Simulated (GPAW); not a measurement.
# Cu2O (Cuprite) (Pn-3m) in GPAW: settings compared

One crystal, Cu2O (Cuprite), is run at these levels: PBE, PBEsol+D3(BJ); tasks: equation of state.

Program: GPAW 26.7.0. These are calculated values, not measurements. Logs are shortened: lines on timing, memory, paths and dates and some standing lists are left out, and cuts for length are marked. The log counts tension as positive stress, the text compression.

**What was measured.**

“Phonons, Nature of Bonding and Their Relation to Anomalous Thermal Expansion Behavior of M2O (M=Au, Ag, Cu)”, 2013, arxiv:1311.4701 quotes, for a bulk crystal of Cu2O: bulk modulus 112 GPa.

The runs below are set against these values where they give the same quantity.

## 1. The crystal as given

Symmetry: Pn-3m, No. 224, cubic system. Conventional cell: a = 4.260 Å, b = 4.260 Å, c = 4.260 Å, α = 90.00°, β = 90.00°, γ = 90.00°. Cu (site symmetry -3m) is surrounded by 2 O at 1.84 Å. Around O (site symmetry -43m) lie 4 Cu at 1.84 Å.

## 2. Equation of state, PBE

run.py reads:

```python
from ase.eos import EquationOfState
from ase.io import Trajectory, read
from ase.units import GPa
from gpaw import GPAW, PW, setup_paths

setup_paths.insert(0, '.')

atoms = read('Cu2O.cif')

traj = Trajectory('eos.traj', 'w')
volumes, energies = [], []
for x in [0.94, 0.96, 0.98, 1.0, 1.02, 1.04, 1.06]:
    a = atoms.copy()
    a.set_cell(atoms.cell * x**(1 / 3), scale_atoms=True)
    calc = GPAW(mode=PW(800),
                xc='PBE',
                kpts={'size': (5, 5, 5), 'gamma': True},
                occupations={'name': 'fermi-dirac', 'width': 0.05},
                nbands=51,
                convergence={'density': 1e-05, 'energy': 1e-05},
                maxiter=150,
                txt=f'eos-{x:.2f}.txt')
    a.calc = calc
    energies.append(a.get_potential_energy(force_consistent=True))
    volumes.append(a.get_volume())
    p = -a.get_stress()[:3].mean() / GPa
    calc.write(f'eos-{x:.2f}.gpw')
    traj.write(a)
    print(f'{x:.2f} {volumes[-1]:10.4f} A^3 {energies[-1]:14.6f} eV {p:9.3f} GPa', flush=True)

v0, e0, B = EquationOfState(volumes, energies, eos='birchmurnaghan').fit()
print(f'V0 = {v0:.4f} A^3, E0 = {e0:.6f} eV, B0 = {B / GPa:.2f} GPa')
```

Cu2O.cif reads:

```cif
data_Cu2O
_cell_length_a 4.26000000
_cell_length_b 4.26000000
_cell_length_c 4.26000000
_cell_angle_alpha 90.00000000
_cell_angle_beta 90.00000000
_cell_angle_gamma 90.00000000
_space_group_name_H-M_alt 'P1'
_space_group_name_Hall 'P 1'
_space_group_IT_number 1
loop_
_space_group_symop_operation_xyz
'x,y,z'
loop_
_atom_site_label
_atom_site_type_symbol
_atom_site_symmetry_multiplicity
_atom_site_Wyckoff_symbol
_atom_site_fract_x
_atom_site_fract_y
_atom_site_fract_z
_atom_site_occupancy
Cu1 Cu 1 a 0.7500000000 0.2500000000 0.7500000000 1
Cu2 Cu 1 a 0.7500000000 0.7500000000 0.2500000000 1
Cu3 Cu 1 a 0.2500000000 0.7500000000 0.7500000000 1
Cu4 Cu 1 a 0.2500000000 0.2500000000 0.2500000000 1
O1 O 1 a 0.5000000000 0.5000000000 0.5000000000 1
O2 O 1 a 0.0000000000 0.0000000000 0.0000000000 1
```

Potentials or basis: PAW data sets generated in the run's folder for this functional, pw.

Run with:

```bash
$ gpaw-setup -f PBE Cu O
$ OMP_NUM_THREADS=1 python run.py
```

Log:

```text
__  _  _
 | _ |_)|_||  |
 |__||  | ||/\| - 26.7.0

Input parameters:
  mode=PW(ecut=800.0),
  convergence={'density': 1e-05, 'energy': 1e-05},
  kpts=MonkhorstPack(size=(5, 5, 5), gamma=True),
  maxiter=150,
  nbands=51,
  occupations=Occupations(name='fermi-dirac', width=0.05),
  xc=XC(name='PBE')

Diagonalizing LCAO Hamiltonian
Converting LCAO to pw mode
    .---------.
   /|         |
  / | Cu      |
 *  |         |
 |  |  O CuCu |
 |  .---------.
 | /Cu       /
 |/         /
 O---------*

Atoms  # Å, Bohr magnetons
|   | symbol |        x |        y |        z |    initial magnetic moments |
|---|--------|----------|----------|----------|-----------------------------|
| 0 |     Cu | 3.129778 | 1.043259 | 3.129778 | ( 0.0000,  0.0000,  0.0000) |
| 1 |     Cu | 3.129778 | 3.129778 | 1.043259 | ( 0.0000,  0.0000,  0.0000) |
| 2 |     Cu | 1.043259 | 3.129778 | 3.129778 | ( 0.0000,  0.0000,  0.0000) |
| 3 |     Cu | 1.043259 | 1.043259 | 1.043259 | ( 0.0000,  0.0000,  0.0000) |
| 4 |      O | 2.086518 | 2.086518 | 2.086518 | ( 0.0000,  0.0000,  0.0000) |
| 5 |      O | 0.000000 | 0.000000 | 0.000000 | ( 0.0000,  0.0000,  0.0000) |

Unit cell  # Å
| periodic |        x |        y |        z |  lengths |    angles |
|----------|----------|----------|----------|----------|-----------|
|      yes | 4.173037 | 0.000000 | 0.000000 | 4.173037 | 90.000000 |
|      yes | 0.000000 | 4.173037 | 0.000000 | 4.173037 | 90.000000 |
|      yes | 0.000000 | 0.000000 | 4.173037 | 4.173037 | 90.000000 |

Number of symmetries: 24
Symmetry operations  # r_c * U_cc + t_c -> r_c
|    | kind |            matrix            |
|----|------|------------------------------|
|  0 |  E   |  1, 0, 0,  0, 1, 0,  0, 0, 1 |
|  1 |  σ   |  1, 0, 0,  0, 0, 1,  0, 1, 0 |
|  2 |  σ   |  1, 0, 0,  0, 0,-1,  0,-1, 0 |
|  3 |  C2  |  1, 0, 0,  0,-1, 0,  0, 0,-1 |
|  4 |  σ   |  0, 1, 0,  1, 0, 0,  0, 0, 1 |
|  5 |  C3  |  0, 1, 0,  0, 0, 1,  1, 0, 0 |
|  6 |  C3  |  0, 1, 0,  0, 0,-1, -1, 0, 0 |
|  7 |  S4  |  0, 1, 0, -1, 0, 0,  0, 0,-1 |
|  8 |  C3  |  0, 0, 1,  1, 0, 0,  0, 1, 0 |
|  9 |  σ   |  0, 0, 1,  0, 1, 0,  1, 0, 0 |
| 10 |  S4  |  0, 0, 1,  0,-1, 0, -1, 0, 0 |
| 11 |  C3  |  0, 0, 1, -1, 0, 0,  0,-1, 0 |
| 12 |  C3  |  0, 0,-1,  1, 0, 0,  0,-1, 0 |
| 13 |  σ   |  0, 0,-1,  0, 1, 0, -1, 0, 0 |
| 14 |  S4  |  0, 0,-1,  0,-1, 0,  1, 0, 0 |
| 15 |  C3  |  0, 0,-1, -1, 0, 0,  0, 1, 0 |
| 16 |  S4  |  0,-1, 0,  1, 0, 0,  0, 0,-1 |
| 17 |  C3  |  0,-1, 0,  0, 0, 1, -1, 0, 0 |
| 18 |  C3  |  0,-1, 0,  0, 0,-1,  1, 0, 0 |
| 19 |  σ   |  0,-1, 0, -1, 0, 0,  0, 0, 1 |
| 20 |  C2  | -1, 0, 0,  0, 1, 0,  0, 0,-1 |
| 21 |  S4  | -1, 0, 0,  0, 0, 1,  0,-1, 0 |
| 22 |  S4  | -1, 0, 0,  0, 0,-1,  0, 1, 0 |
| 23 |  C2  | -1, 0, 0,  0,-1, 0,  0, 0, 1 |

BZ-sampling:
  Number of BZ points: 125
  Number of IBZ points: 10

  Monkhorst-Pack size: [5, 5, 5]
  Monkhorst-Pack shift: [0, 0, 0]

K-points  # in reciprocal-cell coordinates
|   |                                coordinates |     weight |
|---|--------------------------------------------|------------|
| 0 | (  0.00000000,   0.00000000,   0.00000000) | 0.00800000 |
| 1 | (  0.20000000,   0.00000000,   0.00000000) | 0.04800000 |
| 2 | (  0.20000000,   0.20000000,   0.00000000) | 0.09600000 |
| 3 | (  0.20000000,   0.20000000,   0.20000000) | 0.06400000 |
| 4 | (  0.40000000,   0.00000000,   0.00000000) | 0.04800000 |
| 5 | (  0.40000000,   0.20000000,   0.00000000) | 0.19200000 |
| 6 | (  0.40000000,   0.20000000,   0.20000000) | 0.19200000 |
| 7 | (  0.40000000,   0.40000000,   0.00000000) | 0.09600000 |
| 8 | (  0.40000000,   0.40000000,   0.20000000) | 0.19200000 |
| 9 | (  0.40000000,   0.40000000,   0.40000000) | 0.06400000 |

Plane wave coefficients: 3759
Cutoff: 800.0 eV

Spin-components: 1 (collinear spins)
Bands:           51
Projectors:      34
Spin-degeneracy: 2
Datatype:        complex128

Parallelization:
  kpt:    1
  domain: 1
  band:   1

Density:
  Valence electrons: 56.0
  Components: 1
  Grid points: [28 28 28]
  Charge: 0.0  # |e|

Potential:
  Grid points: [28 28 28]

species:
  Cu:
    name:    Copper
    Z:       29.0
    valence: 11
    core:    18
    charge:  0.0  # [|e|]
    compensation charges:
      type: gauss
      rc: 0.33  # [Å]
      lmax: 2
    cutoffs:
      filter: 2.06  # [Å]
      core: 2.43  # [Å]
    projectors
    | kind |    occ | energy [eV] | rcut [Å] |
    |------|--------|-------------|----------|
    |   4s |  1.000 |      -4.608 |    1.164 |
    |   4p |  0.000 |      -0.698 |    1.164 |
    |   3d | 10.000 |      -5.039 |    1.058 |
    |    s |        |      22.603 |    1.164 |
    |    p |        |      26.514 |    1.164 |
    |    d |        |      22.173 |    1.058 |

    Using partial waves for Cu as LCAO basis

  O:
    name:    Oxygen
    Z:       8.0
    valence: 6
    core:    2
    charge:  0.0  # [|e|]
    compensation charges:
      type: gauss
      rc: 0.21  # [Å]
      lmax: 2
    cutoffs:
      filter: 1.17  # [Å]
      core: 0.83  # [Å]
    projectors
    | kind |    occ | energy [eV] | rcut [Å] |
    |------|--------|-------------|----------|
    |   2s |  2.000 |     -23.961 |    0.688 |
    |   2p |  4.000 |      -9.029 |    0.598 |
    |    s |        |       3.251 |    0.688 |
    |    p |        |      18.182 |    0.598 |
    |    d |        |       0.000 |    0.619 |

    Using partial waves for O as LCAO basis

Reference energy: -184167.514889  # eV

eigensolver:
  PPCG
  Converge bands: occupied
  niter=2

density mixing:
  MSR1-Mixer
  Pratt-step length: 0.05
  Maximum mixing coefficient: 0.75
  Old densities: 10
  SVD Regularization: 0.005
  Good broyden scale: 1.0
  Trust region scale: 1.0
  Backstep threshold: 4.0
  History deletion threshold: 6.0
  Fourier metric: weight=20.0, sigma=0.015

occupation numbers:
  Fermi-Dirac:
    width: 0.0500  # eV

poisson solver:
  ecut: 6400.0  # eV

xc functional:
  name: PBE with 2 nearest neighbor stencil

convergence criteria:
- Maximum integral of absolute [dens]ity change: 1e-05 electrons / valence electron
- Maximum [total energy] change in last 3 cyles: 1e-05 eV / valence electron
- Maximum integral of absolute [eigenst]ate change: 4e-08 eV^2 / valence electron
maximum number of iterations: 150

SCF iterations
|iter     | |      energy | eigst |  dens |
|---------|-|-------------|-------|-------|
|iter:   1| |  -33.199018 | +0.47 |       |
|iter:   2| |  -30.839134 | -1.47 | -0.97 |
|iter:   3| |  -27.198241 | -1.08 | -1.07 |
|iter:   4| |  -27.129335 | -2.86 | -1.73 |
|iter:   5| |  -27.099326 | -3.42 | -1.89 |
|iter:   6| |  -27.097623 | -4.31 | -2.45 |
|iter:   7| |  -27.097627 | -5.69 | -3.16 |
|iter:   8| |  -27.097632c| -5.99 | -3.71 |
|iter:   9| |  -27.097625c| -6.55 | -4.04 |
|iter:  10| |  -27.097625c| -8.55c| -4.56 |
|iter:  11| |  -27.097625c| -7.43c| -4.71 |
|iter:  12| |  -27.097625c| -8.39c| -5.82c|

Converged in 12 steps
Energy contributions relative to reference atoms: (reference = -184167.514889)

Energy contributions:
  Kinetic:           3.763618
  Coulomb:         -11.027141
  Zero:              0.790996
  External:          0.000000
  Xc:              -20.625083
  Entropy:          -0.000028
  Spinorbit:         0.000000
  ----------------------------
  Free energy:     -27.097639
  Extrapolated:    -27.097625

dipole moment: (-11.690038, -11.690038, -11.690038)  # |e|*Ang

Fermi level: 6.495
Eigenvalues  # (at kpt = [0.000, 0.000, 0.000])
| band index |      eig [eV] | occ [0-2] |
|------------|---------------|-----------|
|          0 |       -14.547 |     2.000 |
|        ... |               |           |
|         20 |         4.162 |     2.000 |
|         21 |         4.162 |     2.000 |
|         22 |         4.382 |     2.000 |
|         23 |         4.382 |     2.000 |
|         24 |         4.382 |     2.000 |
|         25 |         6.110 |     1.999 |
[... 8 lines left out ...]
|         34 |        15.620 |     0.000 |
|         35 |        15.620 |     0.000 |
|        ... |               |           |
|         50 |        30.167 |     0.000 |

Gap: 0.694 eV
Transition (v -> c):
  (s=0, k=0, n=27, [0.00, 0.00, 0.00]) -> (s=0, k=0, n=28, [0.00, 0.00, 0.00])
No difference between direct/indirect transitions

Stress tensor  # eV/Ang^3
|         x |         y |         z |
|-----------|-----------|-----------|
| -0.094735 |  0.000000 |  0.000000 |
|  0.000000 | -0.094735 | -0.000000 |
|  0.000000 | -0.000000 | -0.094735 |

# Writing to eos-0.94.gpw (mode='')
```

Wall time 2.7 min (1 thread of AMD EPYC 9R14 (Zen 4), shared host); peak memory 0.37 GiB.

What came out:

```yaml
Equilibrium_volume: 13.53 Å³/atom
Bulk_modulus: 111 GPa
Pressure_derivative_of_the_bulk_modulus: 4.7
```

Energy against volume, from the lowest point:
```tsv
volume (Å³/atom)	energy (meV/atom)
12.112	62.95
12.369	40.37
12.627	23.36
12.885	11.26
13.142	3.64
13.400	0.06
13.658	0.00
```

Caveat: with these Cu and Au data sets, volumes or pressures lay over 1.5 % or 2 GPa off other programs in two to four cells of ten; the run has no spin polarisation. PBE usually gives volumes a little too large and moduli too small.

## 3. Equation of state, PBEsol+D3(BJ)

Changes to run.py since step 2:

```diff
@@ -1 +1,2 @@
+from ase.calculators.mixing import SumCalculator
 from ase.eos import EquationOfState
@@ -3,2 +4,3 @@
 from ase.units import GPa
+from dftd3.ase import DFTD3
 from gpaw import GPAW, PW, setup_paths
@@ -15,3 +17,3 @@
     calc = GPAW(mode=PW(800),
-                xc='PBE',
+                xc='PBEsol',
                 kpts={'size': (5, 5, 5), 'gamma': True},
@@ -22,4 +24,4 @@
                 txt=f'eos-{x:.2f}.txt')
-    a.calc = calc
-    energies.append(a.get_potential_energy(force_consistent=True))
+    a.calc = SumCalculator([calc, DFTD3(method='pbesol', damping='d3bj')])
+    energies.append(a.get_potential_energy())
     volumes.append(a.get_volume())
```

Cu2O.cif reads:

```cif
data_Cu2O
_cell_length_a 4.26000000
_cell_length_b 4.26000000
_cell_length_c 4.26000000
_cell_angle_alpha 90.00000000
_cell_angle_beta 90.00000000
_cell_angle_gamma 90.00000000
_space_group_name_H-M_alt 'Pn-3m'
_space_group_name_Hall 'P 4n 2 3 -1n'
_space_group_IT_number 224
loop_
_space_group_symop_operation_xyz
'x,y,z'
'-y+1/2,x+1/2,z+1/2'
'-x,-y,z'
'y+1/2,-x+1/2,z+1/2'
'x,-y,-z'
'-y+1/2,-x+1/2,-z+1/2'
'-x,y,-z'
'y+1/2,x+1/2,-z+1/2'
'z,x,y'
'z+1/2,-y+1/2,x+1/2'
'z,-x,-y'
'z+1/2,y+1/2,-x+1/2'
'-z,x,-y'
'-z+1/2,-y+1/2,-x+1/2'
'-z,-x,y'
'-z+1/2,y+1/2,x+1/2'
'y,z,x'
'x+1/2,z+1/2,-y+1/2'
'-y,z,-x'
'-x+1/2,z+1/2,y+1/2'
'-y,-z,x'
'-x+1/2,-z+1/2,-y+1/2'
'y,-z,-x'
'x+1/2,-z+1/2,y+1/2'
'-x+1/2,-y+1/2,-z+1/2'
'y,-x,-z'
'x+1/2,y+1/2,-z+1/2'
'-y,x,-z'
'-x+1/2,y+1/2,z+1/2'
'y,x,z'
'x+1/2,-y+1/2,z+1/2'
'-y,-x,z'
'-z+1/2,-x+1/2,-y+1/2'
'-z,y,-x'
'-z+1/2,x+1/2,y+1/2'
'-z,-y,x'
'z+1/2,-x+1/2,y+1/2'
'z,y,x'
'z+1/2,x+1/2,-y+1/2'
'z,-y,-x'
'-y+1/2,-z+1/2,-x+1/2'
'-x,-z,y'
'y+1/2,-z+1/2,x+1/2'
'x,-z,-y'
'y+1/2,z+1/2,-x+1/2'
'x,z,y'
'-y+1/2,z+1/2,x+1/2'
'-x,z,-y'
loop_
_atom_site_label
_atom_site_type_symbol
_atom_site_symmetry_multiplicity
_atom_site_Wyckoff_symbol
_atom_site_fract_x
_atom_site_fract_y
_atom_site_fract_z
_atom_site_occupancy
Cu1 Cu 4 b 0.7500000000 0.2500000000 0.7500000000 1
O1 O 2 a 0.5000000000 0.5000000000 0.5000000000 1
```

Potentials or basis: PAW data sets generated in the run's folder for this functional, pw.

Run with:

```bash
$ gpaw-setup -f PBEsol Cu O
$ OMP_NUM_THREADS=1 python run.py
```

Log:

```text
__  _  _
 | _ |_)|_||  |
 |__||  | ||/\| - 26.7.0

Input parameters:
  mode=PW(ecut=800.0),
  convergence={'density': 1e-05, 'energy': 1e-05},
  kpts=MonkhorstPack(size=(5, 5, 5), gamma=True),
  maxiter=150,
  nbands=51,
  occupations=Occupations(name='fermi-dirac', width=0.05),
  xc=XC(name='PBEsol')

Diagonalizing LCAO Hamiltonian
Converting LCAO to pw mode
    .---------.
   /|         |
  / | Cu      |
 *  |         |
 |  |  O CuCu |
 |  .---------.
 | /Cu       /
 |/         /
 O---------*

Atoms  # Å, Bohr magnetons
|   | symbol |        x |        y |        z |    initial magnetic moments |
|---|--------|----------|----------|----------|-----------------------------|
| 0 |     Cu | 3.129778 | 1.043259 | 3.129778 | ( 0.0000,  0.0000,  0.0000) |
| 1 |     Cu | 1.043259 | 1.043259 | 1.043259 | ( 0.0000,  0.0000,  0.0000) |
| 2 |     Cu | 1.043259 | 3.129778 | 3.129778 | ( 0.0000,  0.0000,  0.0000) |
| 3 |     Cu | 3.129778 | 3.129778 | 1.043259 | ( 0.0000,  0.0000,  0.0000) |
| 4 |      O | 2.086518 | 2.086518 | 2.086518 | ( 0.0000,  0.0000,  0.0000) |
| 5 |      O | 0.000000 | 0.000000 | 0.000000 | ( 0.0000,  0.0000,  0.0000) |
[... 183 lines left out ...]
Energy contributions relative to reference atoms: (reference = -184005.855833)

Energy contributions:
  Kinetic:          -7.787110
  Coulomb:          -1.013590
  Zero:              0.802837
  External:          0.000000
  Xc:              -21.875765
  Entropy:          -0.000037
  Spinorbit:         0.000000
  ----------------------------
  Free energy:     -29.873665
  Extrapolated:    -29.873646

dipole moment: (-11.689253, -11.689253, -11.689253)  # |e|*Ang

Fermi level: 6.299
Eigenvalues  # (at kpt = [0.000, 0.000, 0.000])
| band index |      eig [eV] | occ [0-2] |
|------------|---------------|-----------|
|          0 |       -14.659 |     2.000 |
|        ... |               |           |
|         20 |         3.986 |     2.000 |
|         21 |         3.986 |     2.000 |
|         22 |         4.206 |     2.000 |
|         23 |         4.206 |     2.000 |
|         24 |         4.206 |     2.000 |
|         25 |         5.930 |     1.999 |
[... 8 lines left out ...]
|         34 |        15.393 |     0.000 |
|         35 |        15.393 |     0.000 |
|        ... |               |           |
|         50 |        29.897 |     0.000 |

Gap: 0.663 eV
Transition (v -> c):
  (s=0, k=0, n=27, [0.00, 0.00, 0.00]) -> (s=0, k=0, n=28, [0.00, 0.00, 0.00])
No difference between direct/indirect transitions

Stress tensor  # eV/Ang^3
|         x |         y |         z |
|-----------|-----------|-----------|
| -0.051324 |  0.000000 |  0.000000 |
|  0.000000 | -0.051324 |  0.000000 |
|  0.000000 |  0.000000 | -0.051324 |

# Writing to eos-0.94.gpw (mode='')
```

stdout:

```text
0.94    72.6702 A^3     -31.576017 eV     4.374 GPa
0.96    74.2164 A^3     -31.609397 eV     1.160 GPa
0.98    75.7626 A^3     -31.613296 eV    -1.695 GPa
1.00    77.3088 A^3     -31.591381 eV    -4.228 GPa
1.02    78.8550 A^3     -31.546059 eV    -6.479 GPa
1.04    80.4011 A^3     -31.479494 eV    -8.479 GPa
1.06    81.9473 A^3     -31.395248 eV   -10.249 GPa
V0 = 75.2084 A^3, E0 = -31.615140 eV, B0 = 137.24 GPa
```

Run time: 2.7 min. Hardware: 1 thread of AMD EPYC 9R14 (Zen 4), shared host; peak memory 0.35 GiB.

Results:

```yaml
Equilibrium_volume: 12.53 Å³/atom
Bulk_modulus: 137 GPa
Pressure_derivative_of_the_bulk_modulus: 4.7
```

Energy against volume, from the lowest point:
```
volume (Å³/atom)  energy (meV/atom)
          12.112               6.22
          12.369               0.65
          12.627               0.00
          12.885               3.65
          13.142              11.20
          13.400              22.28
          13.658              36.31
```

Caveat: with these Cu and Au data sets, volumes or pressures lay over 1.5 % or 2 GPa off other programs in two to four cells of ten; the run has no spin polarisation.

## 4. How close it comes

Step 2. A measured bulk modulus of Cu2O is 112 GPa (quoted in “Phonons, Nature of Bonding and Their Relation to Anomalous Thermal Expansion Behavior of M2O (M=Au, Ag, Cu)”, 2013, arxiv:1311.4701); the calculated 111 GPa misses it by -1.1 %. The fit is for a static lattice scaled at fixed shape and fixed fractional positions.

Step 3. A measured bulk modulus of Cu2O is 112 GPa (quoted in “Phonons, Nature of Bonding and Their Relation to Anomalous Thermal Expansion Behavior of M2O (M=Au, Ag, Cu)”, 2013, arxiv:1311.4701); the calculated 137 GPa misses it by +22.5 %. The fit is for a static lattice scaled at fixed shape and fixed fractional positions.
